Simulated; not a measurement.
Relaxed (001) slab cut from Ga2AsP (space group R3m (No. 160)); the slab's formula is Ga2AsP, its outer planes P (top) and Ga (bottom):

```
CELL_PARAMETERS angstrom
3.92216 0.00000 0.00000
-1.96108 3.39669 0.00000
0.00000 0.00000 25.46146
ATOMIC_POSITIONS crystal
Ga 0.33333 0.66667 0.29421
As 0.66667 0.33333 0.32485
Ga 0.66667 0.33333 0.42508
P 0.00000 0.00000 0.45247
Ga 0.00000 0.00000 0.54731
As 0.33333 0.66667 0.57970
Ga 0.33333 0.66667 0.68052
P 0.66667 0.33333 0.70397
```

Computed with DFT PBEsol, scalar-relativistic, plane waves, PAW. Plane waves to 420 eV, a k mesh through Γ of 9×9×1 on the computed 8-atom cell and Gaussian smearing (0.05 eV); no spin polarisation. A dipole correction removes the field between periodic images along c.

The potential is the smooth part; its values at the atoms depend on the PAW datasets.

Q: How does the plane-averaged electrostatic potential energy of an electron run along c, counted from the Fermi level?

A: z (Å), V (eV) and a bar:
```
     2.55       3.70 ##########################
     2.83       3.70 ##########################
     3.11       3.70 ##########################
     3.39       3.70 ##########################
     3.68       3.70 ##########################
     3.96       3.70 ##########################
     4.24       3.69 ##########################
     4.53       3.68 ##########################
     4.81       3.66 ##########################
     5.09       3.62 ##########################
     5.38       3.55 ##########################
     5.66       3.40 ##########################
     5.94       3.11 #########################
     6.22       2.53 ########################
     6.51       1.36 ######################
     6.79      -0.99 ##################
     7.07      -3.46 ##############
     7.36      -5.78 ##########
     7.64      -7.84 ######
     7.92      -7.19 #######
     8.20      -4.74 ############
     8.49      -3.01 ###############
     8.77      -2.40 ################
     9.05      -0.47 ###################
     9.34       1.67 #######################
     9.62       2.04 #######################
     9.90       1.00 ######################
    10.18      -1.47 #################
    10.47      -3.87 #############
    10.75      -6.24 #########
    11.03      -9.49 ###
    11.32     -11.48
    11.60     -10.07 ##
    11.88      -6.06 #########
    12.16      -1.36 #################
    12.45       1.57 #######################
    12.73       2.33 ########################
    13.01       1.49 ######################
    13.30      -0.84 ##################
    13.58      -3.06 ###############
    13.86      -5.16 ###########
    14.15      -6.88 ########
    14.43      -5.83 ##########
    14.71      -3.19 ##############
    14.99      -1.72 #################
    15.28      -1.17 ##################
    15.56       0.86 #####################
    15.84       2.93 #########################
    16.13       3.26 #########################
    16.41       2.18 ########################
    16.69      -0.40 ###################
    16.97      -3.07 ###############
    17.26      -6.15 #########
    17.54      -9.68 ###
    17.82     -10.82 #
    18.11      -8.24 ######
    18.39      -3.27 ##############
    18.67       1.38 ######################
    18.95       3.84 ##########################
    19.24       4.96 ############################
    19.52       5.47 #############################
    19.80       5.70 ##############################
    20.09       5.81 ##############################
    20.37       5.85 ##############################
    20.65       5.87 ##############################
    20.93       5.88 ##############################
    21.22       5.89 ##############################
    21.50       5.89 ##############################
    21.78       5.89 ##############################
    22.07       5.89 ##############################
    22.35       5.89 ##############################
    22.63       5.89 ##############################
    22.92       5.89 ##############################
```

The vacuum level lies 5.89 eV (top face) and 3.70 eV (bottom face) above the Fermi level.

Cost: 1 run of about 2.2 core-minutes, on Arm Neoverse V2 (shared hosts).